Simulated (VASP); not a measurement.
Set up this calculation in VASP 6.6.1, as the native input.

| Property | Result |
| --- | --- |
| Task | relaxation of cell and atoms |
| Functional | PW91 |
| Potentials or basis | VASP PAW PBE potentials, release 64 (Hg, Y_sv) |
| Cutoff | 600 eV |
| k mesh | 7 × 7 × 7 |
| Occupations | fermi-dirac, width 0.05 eV |
| Spin | no spin polarisation |
| Further INCAR settings | ALGO = Normal; EDIFF = 1e-07; IBRION = 2; EDIFFG = -0.01; NSW = 60; ISIF = 3 |

The structure of YHg lies in POSCAR:

```
YHg
1.0
    3.6800000000      0.0000000000      0.0000000000
    0.0000000000      3.6800000000      0.0000000000
    0.0000000000      0.0000000000      3.6800000000
Hg Y
1 1
Direct
    0.0000000000      0.0000000000      0.0000000000
    0.5000000000      0.5000000000      0.5000000000
```

The input as run:

INCAR

```
PREC = Accurate
ENCUT = 600
EDIFF = 1E-7
ISMEAR = -1
SIGMA = 0.05
LREAL = F
LASPH = T
NELM = 100
ALGO = Normal
ISIF = 3
LWAVE = F
LCHARG = F
GGA = 91
IBRION = 2
NSW = 60
EDIFFG = -0.01
```

KPOINTS

```
Automatic mesh
0
Gamma
  7 7 7
```

Potentials or basis: VASP PAW PBE potentials, release 64 (Hg, Y_sv).

Command:

```bash
$ cat potpaw_PBE.64/Hg/POTCAR potpaw_PBE.64/Y_sv/POTCAR > POTCAR
$ mpirun -np 1 vasp_std > vasp.out
```

Results of the run:

```
Relaxed volume                         : 25.85 Å³/atom
Relaxed cell                           : a = 3.725 Å, b = 3.725 Å, c = 3.725 Å, α = 90.00°, β = 90.00°, γ = 90.00°
Space group after relaxing (to 0.05 Å) : Pm-3m (No. 221)
Energy gained by relaxing              : 7.5 meV/atom
Ionic steps                            : 3
Pressure after relaxing                : 0.0 GPa
Band gap on the k mesh                 : none (metal or under the smearing width)
```

Caveat: the PAW data sets were made with another functional, which shifts forces and pressure a little.

Run time: 32 s on 1 thread of AMD EPYC 9R45 96-Core Processor (Zen 5) (shared host), peak memory 0.16 GiB.
